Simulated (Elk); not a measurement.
Density of states of NbRu

Space group Pm-3m (No. 221). a = 3.186 Å, b = 3.186 Å, c = 3.186 Å, α = 90.00°, β = 90.00°, γ = 90.00°
```
atom  site  symmetry       x       y       z
  Nb    1a      m-3m  0.0000  0.0000  0.0000
  Ru    1b      m-3m  0.5000  0.5000  0.5000
```

The runs use the primitive cell with vectors (3.186, 0.000, 0.000), (0.000, 3.186, 0.000), (0.000, 0.000, 3.186) Å, to which the k mesh refers.

Structure from Materials Project entry mp-11516 (possibly hypothetical), not relaxed further.

Spin polarisation is left out, and whether a magnetic state lies lower isn't shown here.

Level of theory: Elk 11.2.3 with local patches, DFT, PBE, all-electron APW+lo, Dirac cores, scalar-relativistic bands.

Settings: a Γ-centred 10×10×10 k mesh, Fermi–Dirac smearing of 0.0544 eV, R·Kmax = 8 on the mean sphere radius, lmax = 10, no spin polarisation; no run of a second program bears this one out, and levels, gaps and moments can depend on Elk's basis and start.

States per eV and cell, averaged over 0.6 eV, from -7.8 to 6.4 eV, with energies (bin centres) from the Fermi level; empty bins are left out. The partial columns, the largest 5 alone, are parts inside the muffin-tin spheres by angular momentum, or the part between the spheres (interstitial), summed over atoms of an element.

```
E (eV)  total  Ru d  Nb d  interstitial  Ru p  Nb p
  -7.6   0.01  0.00  0.00          0.01  0.00  0.00
  -7.1   0.08  0.00  0.00          0.05  0.00  0.00
  -6.5   0.17  0.00  0.00          0.10  0.00  0.00
  -5.9   0.32  0.02  0.01          0.17  0.01  0.01
  -5.3   1.54  0.41  0.23          0.63  0.02  0.02
  -4.8   3.02  1.08  0.49          1.09  0.05  0.05
  -4.2   2.65  1.12  0.46          0.85  0.05  0.04
  -3.6   3.70  1.95  0.69          0.91  0.05  0.06
  -3.0   2.58  1.41  0.46          0.59  0.04  0.05
  -2.4   3.52  1.88  0.53          0.85  0.09  0.09
  -1.9   2.13  1.03  0.30          0.57  0.10  0.07
  -1.3   0.82  0.33  0.14          0.25  0.05  0.03
  -0.7   0.64  0.22  0.19          0.17  0.02  0.02
  -0.1   2.39  1.02  0.85          0.41  0.05  0.01
   0.5   3.87  1.47  1.54          0.65  0.10  0.03
   1.0   3.05  0.97  1.38          0.53  0.07  0.04
   1.6   1.66  0.46  0.81          0.29  0.04  0.03
   2.2   1.29  0.27  0.80          0.17  0.02  0.01
   2.8   2.35  0.48  1.55          0.26  0.03  0.01
   3.3   1.18  0.27  0.74          0.13  0.02  0.01
   3.9   0.50  0.11  0.25          0.09  0.02  0.02
   4.5   0.74  0.10  0.38          0.16  0.04  0.03
   5.1   0.66  0.09  0.29          0.16  0.05  0.04
   5.7   0.60  0.09  0.23          0.16  0.05  0.04
   6.2   0.56  0.08  0.18          0.17  0.05  0.04
```

**Question.** Where is the centre of the filled Ru d states between -15 eV and the top of the filled states?

**Answer.** -3.07 eV from the Fermi level.

Run time: the Elk run behind this (2 atoms in its input) needed 84 s of wall time on one thread of Arm Neoverse N1. The command was `OMP_NUM_THREADS=1 elk`. The host was shared with other jobs.
